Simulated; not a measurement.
MnPd:

```
CELL_PARAMETERS angstrom
3.11013 0.00000 0.00000
0.00000 3.11013 0.00000
0.00000 0.00000 3.11013
ATOMIC_POSITIONS crystal
Pd 0.50000 0.50000 0.50000
Mn 0.00000 0.00000 0.00000
```

The cell comes from a database or a generator and needn't be the stable form of this composition.

| Item | Value |
| --- | --- |
| Program | unnamed code |
| Task | relaxation of cell and atoms |
| Functional | PBEsol |
| Dispersion | D4 |
| Potentials or basis | built-in PAW |
| Cutoff | 420 eV (not typed: the program's choice for these potentials) |
| k mesh | 9 × 9 × 9 |
| Occupations | fermi-dirac, width 0.05 eV |
| Spin | collinear spin, ferromagnetic start |
| Starting moments | [0.0, 4.0] μB |

At the start: volume 15.04 Å³/atom.

**Question.** Where does the relaxation end?

**Answer.** It ends after 5 steps and the volume is 14.20 Å³/atom (-5.6 %); space group Pm-3m (No. 221, to 0.05 Å); moment 4.31 μB per cell.

Step by step:
```
step  energy change (eV)  largest force (eV/Å)  volume (Å³)
   1              0.0000                0.0000        30.08
   2             -0.0381                0.0000        27.75
   3             -0.0458                0.0000        28.49
   4             -0.0460                0.0000        28.40
   5             -0.0454                0.0000        28.40
```

Final structure:
```
Pd Mn
1.0
     3.05106    0.00000    0.00000
     0.00000    3.05106    0.00000
     0.00000    0.00000    3.05106
Pd Mn
1 1
Direct
  0.50000 0.50000 0.50000
  0.00000 0.00000 0.00000
```

Caveat: the plane-wave basis is chosen anew once the cell has moved, so the energies of steps on either side of that aren't comparable; pairwise dispersion overbinds metals, which lowers pressure and volume; the PAW data sets come from PBE, with cores solved anew for the run's functional, which leaves a small shift of forces and pressure.

Time and hardware: the PBEsol+D4 cell relaxation behind this (2 atoms in its input) needed 9.5 s of wall time on 2 threads of Arm Neoverse V2, with a peak memory of 0.33 GiB. The command was `dft run input.yaml --threads 2 --pin off --max-ram 5632MiB --backend cpu --events-out ev --progress --plain --runs-dir out`. The host was shared, so the time is rough. The program was a development build.
